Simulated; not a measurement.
**Computed properties of ScF$_{3}$**

```
Sc F
1.0
     2.83342    1.63587    2.33926
    -2.83342    1.63587    2.33926
     0.00000   -3.27175    2.33926
Sc F
1 3
Direct
  0.00000 0.00000 0.00000
  0.50000 0.27500 0.72500
  0.72500 0.50000 0.27500
  0.27500 0.72500 0.50000
```

Atoms are numbered in the order listed.

The cell is a database entry far from equilibrium at this level of theory, probably a faulty or high-pressure entry; it serves as a test geometry alone. It is an old determination, and later ones may differ.

Methods: DFT, PBEsol, all-electron LAPW, scalar-relativistic; DFT, PBEsol, PAW with the program's default frozen-core files, scalar-relativistic.

For LAPW: a Γ-centred 8×8×8 k mesh, Fermi–Dirac smearing of 0.01 eV, basis error target 0.5 meV/atom, no spin polarisation. PAW takes a cutoff of 420 eV at this cell (files made with PBE, cores remade for this functional). The runs share mesh, smearing and spin set-up. Values come from LAPW unless marked.

```json
{"Pressure at this cell": "-19.02 GPa", "Band gap": "1.88 eV, indirect from the line Γ–T (0.5, 0.5, 0.5) to the line Γ–S0 (0.496, -0.496, 0)", "Stress xx, yy, zz (compression positive)": "-24.08, -24.08, -8.90 GPa", "Largest force": "4.037 eV/Å on F2", "Smallest direct gap on the path": "1.97 eV", "Löwdin charges (with 0.13 e of the cell spilling out of the atomic basis, so their sizes and signs hang on that basis)": "Sc1 1.60, F2 -0.49 e", "Bader charges (from the PAW run)": "Sc1 +2.14, F2 -0.71 e", "Volume per atom": "16.26 Å³"}
```

Cost: of two timed runs behind this (inputs of 4 atoms), the shorter needed 40 s of wall time and the longer 96 s, on one thread of Arm Neoverse V1. Launch command: `dft run input.yaml --threads 1 --pin off --max-ram 4096MiB --backend cpu --events-out ev --progress --plain --runs-dir out`. The hosts were shared, so the times are rough. The program was a development build.
